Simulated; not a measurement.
# YSb: the effect of functional

The system is YSb.

```
Sb Y
1.0
     0.00000    3.11550    3.11550
     3.11550    0.00000    3.11550
     3.11550    3.11550    0.00000
Sb Y
1 1
Direct
  0.00000 0.00000 0.00000
  0.50000 0.50000 0.50000
```

The cell isn't the ideal one: volume scaled by 1.02.

Alike in all runs:

* Program: an electronic-structure code
* Task: single point
* Potentials or basis: built-in PAW
* k mesh: 8 × 8 × 8
* Occupations: fermi-dirac, width 0.05 eV
* Spin: no spin polarisation

```tsv
functional	cutoff	pressure (GPa)
LDA	420 eV (not typed: the program's choice for these potentials)	?
PBEsol	420 eV (not typed: the program's choice for these potentials)	-3.2
r2SCAN	500 eV (not typed: the program's choice for these potentials)	-0.6
```

Task: What does the run with functional LDA give?

Result: Pressure -4.9 GPa.

Caveats: the PAW data sets come from PBE, with cores solved anew for the run's functional, which leaves a small shift of forces and pressure.

Cost: 3 timed runs behind this (inputs of 2 atoms) took 0.63 to 3.1 s of wall time each, on 1 to 2 threads of Intel Xeon 6975P-C (Granite Rapids) or Intel Xeon at 2.3 GHz. The hosts were shared with other jobs. The program was a development build.
